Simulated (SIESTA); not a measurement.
## Ga2Cu in SIESTA: convergence with real-space mesh cutoff

Crystal: Ga2Cu.

```
Ga Cu
1.0
     2.83000    0.00000    0.00000
     0.00000    2.83000    0.00000
     0.00000    0.00000    5.83900
Ga Cu
2 1
Direct
  0.50255 0.49491 0.70739
  0.51558 0.50447 0.29534
  0.98466 0.98932 0.99614
```

The cell isn't the ideal one: atoms moved at random, drawn with an rms of 0.05 Å.

```yaml
Program: SIESTA 5.4.2
Task: single point
Functional: LDA
Potentials_or_basis: PseudoDojo 0.4 standard (LDA files)
Basis: DZP (energy shift 0.002 Ry; radii capped at 9.5 bohr)
Grid_cutoff: 100 Ry
Energy_shift: 0.002 Ry
k_mesh: 7 × 7 × 4
Occupations: fermi-dirac, width 0.05 eV
Spin: no spin polarisation
```

These are the settings of the first run; the series varies real-space mesh cutoff, with any setting tied to it.

Hardware: 1 thread of Arm Neoverse V1 (shared host).

| real-space mesh cutoff | energy less the tightest run, at zero smearing (meV/atom) | pressure (GPa) | SCF cycles | CPU time (s) | peak memory (GiB) |
| --- | --- | --- | --- | --- | --- |
| 100 Ry | -4.21 | -5.46 | 14 | 32 | 0.18 |
| 150 Ry | 0.00 | -5.73 | 14 | 47 | 0.2 |
| 200 Ry | 0.03 | -5.75 | 14 | 63 | 0.23 |
| 300 Ry | 0.03 | -5.76 | 14 | 75 | 0.24 |
| 400 Ry | -0.01 | -5.74 | 14 | 110 | 0.3 |
| 500 Ry | 0.01 | -5.75 | 14 | 140 | 0.35 |
| 700 Ry | -0.01 | -5.75 | 14 | 220 | 0.48 |
| 900 Ry | 0.00 | -5.75 | 14 | 310 | 0.62 |
| 1200 Ry | 0.00 | -5.74 | 14 | 440 | 0.84 |

Against the tightest run, the energy stays within 1 meV/atom from 150 Ry on; the pressure stays within 0.1 GPa from 150 Ry on. Values are those asked for, which the program may round to a finer grid. The tightest run that finished is the yardstick and may itself not be fully converged.

Caveat, for the tightest run too: semicore shells carry a single zeta, which can move pressures by several GPa and volumes by a few percent; the basis of atomic orbitals isn't converged, which shifts pressures, moduli and gaps.
